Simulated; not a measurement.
This script drives the program's Python interface.

`bagageh_fdcheck.py`:
```python
import logging
import sys

import dft as az
import numpy as np

logging.basicConfig(stream=sys.stdout, format='%(levelname)s %(message)s')
logger = logging.getLogger('calc')
logger.setLevel(logging.INFO)

VECTORS = np.array([
    [4.41357, -0.04529, 0.06196],
    [-2.24601, 3.75536, 0.00361],
    [0.07419, 0.04782, 5.12795],
])
SITES = [
    ('Ba', (0.00475, 0.99316, 0.99369)),
    ('Ga', (0.72022, 0.37149, 0.51198)),
    ('Ge', (0.3396, 0.67081, 0.4706)),
    ('H', (0.62391, 0.3235, 0.88635)),
]


def build(cell):
    crystal = az.Crystal(lattice=az.Lattice.of(cell))
    for symbol, position in SITES:
        crystal = crystal.atom(symbol, position)
    return crystal


def main() -> None:
    def solve(crystal):
        return (
            crystal.calculation()
            .mixing('msr1', ndim=4, beta=0.2)
            .functional('pbesol')
            .occupations('fermi_dirac')
            .basis(540, xc_grid=2)
            .kpoints(4, 4, 3)
            .scf(tolerance=1e-09)
            .forces()
            .stress()
            .run(threads=1)
        ).report


    centre = solve(build(VECTORS))
    start = build(VECTORS)
    logger.info(f'force on atom 0 along y: analytic {centre["forces_ev_ang"][0][1]:.4f} eV/A')
    for h in (0.005, 0.02):
        shift = np.eye(3)[1] * h @ np.linalg.inv(VECTORS)
        plus, minus = (solve(start.move(0, to=np.array(SITES[0][1]) + sign * shift))['lagrangian_ev'] for sign in (1, -1))
        logger.info(f'  step {h} A: numerical {-(plus - minus) / (2 * h):.4f} eV/A')
    volume = abs(np.linalg.det(VECTORS))
    larger, smaller = (solve(build(VECTORS * (1 + sign * 0.005) ** (1 / 3)))['lagrangian_ev'] for sign in (1, -1))
    numerical = -(larger - smaller) / (0.01 * volume) * 160.21766
    logger.info(f'pressure: analytic {np.trace(centre["stress_gpa"]) / 3:.3f}, numerical {numerical:.3f} GPa')


if __name__ == '__main__':
    main()
```

It is started by `python bagageh_fdcheck.py`. How long does it take on 1 thread of Arm Neoverse V2 (shared host), and how much memory does it need?

It took about 64 s, with a peak of 0.46 GiB, for 7 runs of the engine.

Output of `python bagageh_fdcheck.py`:
```text
DeckWarning: output.stress: scf.convergence.dr2_threshold = 1e-9 eV is looser than the 4e-10 eV advised for a printed stress (1e-10 eV for each atom of the cell: 4). What an SCF threshold leaves in a stress goes as its square root, and in the free energy as the threshold itself, and one threshold admits the most on a small cell: of the crystals measured, under no hybrid functional and no lock of the moments, on runs that ended without the residual-converged pass, on stresses that held no [...]
INFO force on atom 0 along y: analytic 0.1273 eV/A
INFO   step 0.005 A: numerical 0.1273 eV/A
INFO   step 0.02 A: numerical 0.1276 eV/A
INFO pressure: analytic -0.822, numerical -0.821 GPa
```
(Warnings from the package without file and line, shortened.)

Reading the output:
- The settings weren't tested for convergence.
- The mesh is modest for a metal, so energies can be off by several to tens of meV an atom and pressures by half a GPa or more; differences at equal mesh fare better.
- Pressure is positive in compression.
- The cell is a database structure, distorted on purpose.
- The central difference errs as the square of the step, so the shorter step is the fairer test; what remains comes from the finite grid and the SCF threshold.
